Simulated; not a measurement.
**LaGeAu: reading a single point**

```yaml
crystal:
  lattice:
    - [4.53068, 0.00000, 0.00000]
    - [-2.26534, 3.92369, 0.00000]
    - [0.00000, 0.00000, 8.28612]
  atoms:
    - { symbol: La, position: [0.00000, 0.00000, 0.00960] }
    - { symbol: La, position: [0.00000, 0.00000, 0.50960] }
    - { symbol: Au, position: [0.33330, 0.66670, 0.25000] }
    - { symbol: Au, position: [0.66660, 0.33330, 0.75000] }
    - { symbol: Ge, position: [0.33330, 0.66670, 0.77730] }
    - { symbol: Ge, position: [0.66660, 0.33330, 0.27730] }
```

Single point with PBE, no spin polarisation. Cutoff 420 eV, PAW datasets, 9×9×4 Γ-centred k mesh, fermi-dirac filling (width 0.1 eV).

(1) What do density and ELF say about some of the short contacts?

(2) Where is the largest force?

(3) Is the cell too large or too small?

(4) Is there a gap?

Origin: a database entry at a rescaled volume. Caveats: f levels without a U or exact exchange are poorly placed.

Results:

(1) Au–Ge at 2.63 Å: least valence density 0.40 e/Å³ and ELF 0.41 there. La–Ge at 3.25 Å: least valence density 0.15 e/Å³ and ELF 0.17 there. La–Au at 3.29 Å: least valence density 0.16 e/Å³ and ELF 0.17 there. These are pseudo-fields; inside the PAW spheres they differ from the all-electron ones.

(2) The largest is on Ge5 (and as large on other atoms): 0.08 eV/Å, components (0.00, 0.00, 0.08). It makes 95° with the line to a nearest neighbour, Au4 at 2.63 Å.

(3) The pressure is -1.0 GPa (compression positive), so with the atoms held at these fractions the cell would first shrink.

(4) It is a metal, with about 0.9 states/eV a cell as the mean within 0.25 eV of the Fermi level, mostly La d (48 %) and Ge p (23 %).

Timing: the run behind this (6 atoms in its input) took 68 s of wall time on one thread (processor not recorded). The program was a development build.
